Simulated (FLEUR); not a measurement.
Crystal: SbAs.

```xyz
2
Lattice="2.0327 1.1736 3.7166 -2.0327 1.1736 3.7166 0.0000 -2.3472 3.7166" Properties=species:S:1:pos:R:3 pbc="T T T"
Sb    0.0000    0.0000    8.5954
As    0.0000    0.0000    2.5544
```

The cell is a database's computed one.

| Property | Result |
| --- | --- |
| Program | FLEUR MaX-R8.1 (later development tree) |
| Task | single point |
| Functional | PBEsol |
| Potentials or basis | all-electron |
| Basis | FLAPW |
| Kmax | 4.36 1/bohr |
| k mesh | 8 × 8 × 8 |
| Occupations | fermi-dirac, width 0.05 eV |
| Spin | no spin polarisation |
| Gmax | 13.5 1/bohr |
| Muffin-tin radii | Sb 2.38, As 2.25 bohr |
| lmax | Sb 10, As 9 |
| lnonsphr | Sb 10, As 9 |
| Local orbitals a species | Sb 6, As 6 |
| Max iterations | 60 |
| Mixing factor | 0.05 |
| Mixer | Anderson |
| Mixer history | 15 |

On this cell: largest force 0.102 eV/Å; band gap on the k mesh none (metal or under the smearing width).

The same run follows on a disturbed copy (atoms moved at random, drawn with an rms of 0.05 Å):

```
CELL_PARAMETERS angstrom
2.03271 1.17359 3.71659
-2.03271 1.17359 3.71659
0.00000 -2.34718 3.71659
ATOMIC_POSITIONS crystal
Sb 0.77321 0.74806 0.78539
As 0.22505 0.23383 0.22833
```

Task: What changes?

Result: The energy (extrapolated to zero smearing) moves by +7.1 meV/atom; largest force 0.335 eV/Å; band gap on the k mesh none (metal or under the smearing width).

Forces on the atoms (eV/Å):
```
Sb  -0.262  0.207 -0.027
As   0.262 -0.207  0.026
```

Run times: of two timed runs behind this (PBEsol single point; inputs of 2 atoms), the shorter needed 5.9 min of wall time and the longer 33 min, on one thread of Intel Xeon Platinum 8259CL (Skylake/Cascade Lake). Launch command: `inpgen -f crystal.txt -profile fastHighL; fleur_MPI`. The hosts were shared with other jobs.
